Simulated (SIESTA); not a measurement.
Input of a SIESTA 5.4.2 run:

Contents of run.py:

```python
from ase.io import read
from ase.calculators.siesta import Siesta
from ase.units import Ry, GPa

atoms = read("POSCAR")

fdf = {
    'SCFMustConverge': False,
    'OccupationFunction': 'FD',
    'ElectronicTemperature': '0.05 eV',
    'MaxSCFIterations': '120',
    'SCF.Mixer.Method': 'Pulay',
    'SCF.Mixer.Weight': '0.25',
    'SCF.Mixer.History': '8',
    'SCF.DM.Tolerance': '5.0e-05',
    'SCF.H.Tolerance': '1.0e-03 eV',
    'WriteForces': 'true',
    'Charge.Mulliken': 'end',
    'PAO.Basis': ['Zr.1 5', 'n=4 0 2', '  3.497 0.000', 'n=5 0 2', '  8.951 0.000', 'n=4 1 2', '  4.065 0.000', 'n=5 1 1', '  8.951', 'n=4 2 2', '  7.297 0.000'],
}
calc = Siesta(
    label="ZrO2",
    command="siesta < PREFIX.fdf > PREFIX.out",
    pseudo_path="pseudos",
    pseudo_qualifier="",
    xc=('GGA', 'WC'),
    basis_set="DZP",
    mesh_cutoff=800 * Ry,
    energy_shift=0.003 * Ry,
    kpts=[4, 4, 4],
    spin="non-polarized",
    fdf_arguments=fdf,
)
atoms.calc = calc

print(f"energy = {atoms.get_potential_energy():.6f} eV")
free = atoms.get_potential_energy(force_consistent=True)
print(f"free energy = {free:.6f} eV")
print("forces (eV/A):")
print(atoms.get_forces(apply_constraint=False).round(6))
print("stress (GPa, Voigt order, tension positive):", (atoms.get_stress() / GPa).round(4))
```

POSCAR

```
ZrO2
1.0
    5.1487000000      0.0000000000      0.0000000000
    0.0000000000      5.2023000000      0.0000000000
   -0.8477618041      0.0000000000      5.2551587544
Zr O
4 8
Direct
    0.2762000000      0.4603000000      0.7090000000
    0.7238000000      0.9603000000      0.7910000000
    0.7238000000      0.5397000000      0.2910000000
    0.2762000000      0.0397000000      0.2090000000
    0.0694000000      0.1685000000      0.8463000000
    0.9306000000      0.6685000000      0.6537000000
    0.9306000000      0.8315000000      0.1537000000
    0.0694000000      0.3315000000      0.3463000000
    0.4490000000      0.7441000000      0.9792000000
    0.5510000000      0.2441000000      0.5208000000
    0.5510000000      0.2559000000      0.0208000000
    0.4490000000      0.7559000000      0.4792000000
```

Potentials or basis: PseudoDojo 0.4 standard (PBEsol files), DZP (energy shift 0.003 Ry; two zetas on semicore shells).

Launch:

```sh
$ python run.py
```

Problem. Predict the largest force.

Solution. 0.328 eV/Å.

Problem. What does it give for the pressure?

Solution. 4.0 GPa.

Problem. What does it give for the band gap on the k mesh?

Solution. 3.40 eV, indirect (least direct gap 3.48 eV).

Forces on the atoms (eV/Å):
```
Zr   0.251 -0.083  0.194
Zr  -0.251 -0.083 -0.194
Zr  -0.251  0.083 -0.194
Zr   0.251  0.083  0.194
O   -0.043 -0.012 -0.081
O    0.043 -0.012  0.081
O    0.043  0.012  0.081
O   -0.043  0.012 -0.081
O   -0.072 -0.090  0.065
O    0.072 -0.090 -0.065
O    0.072  0.090 -0.065
O   -0.072  0.090  0.065
```

Caveat: the potentials were made for another functional, which shifts forces and pressure; the basis of atomic orbitals isn't converged, which shifts pressures, moduli and gaps.

**The experiment to reproduce.**

From “The Role of Oxygen Vacancies in Phase Transition and the Optical Absorption Properties within Nanocrystalline ZrO2”, 2024, pmc:11173411, for a bulk crystal of ZrO2: band gap 5.83 eV (direct).

Against the measured direct gap of ZrO2, 5.83 eV (direct; quoted in “The Role of Oxygen Vacancies in Phase Transition and the Optical Absorption Properties within Nanocrystalline ZrO2”, 2024, pmc:11173411), the calculated 3.48 eV is off by -2.35 eV. Spin-orbit coupling on Zr is left out. The value is that of WC in an atomic basis (PseudoDojo 0.4 standard (PBEsol files), DZP (energy shift 0.003 Ry; two zetas on semicore shells)), whose error adds to the functional's, on a finite k mesh, which can miss the band edges, without temperature or zero-point motion. Semilocal functionals fall short of measured gaps as a rule.

Time and hardware: a run of the WC single point behind this (12 atoms in its input) needed 2.8 min of wall time on one thread of Intel Xeon 6975P-C (Granite Rapids). The host was shared, so the time is rough.
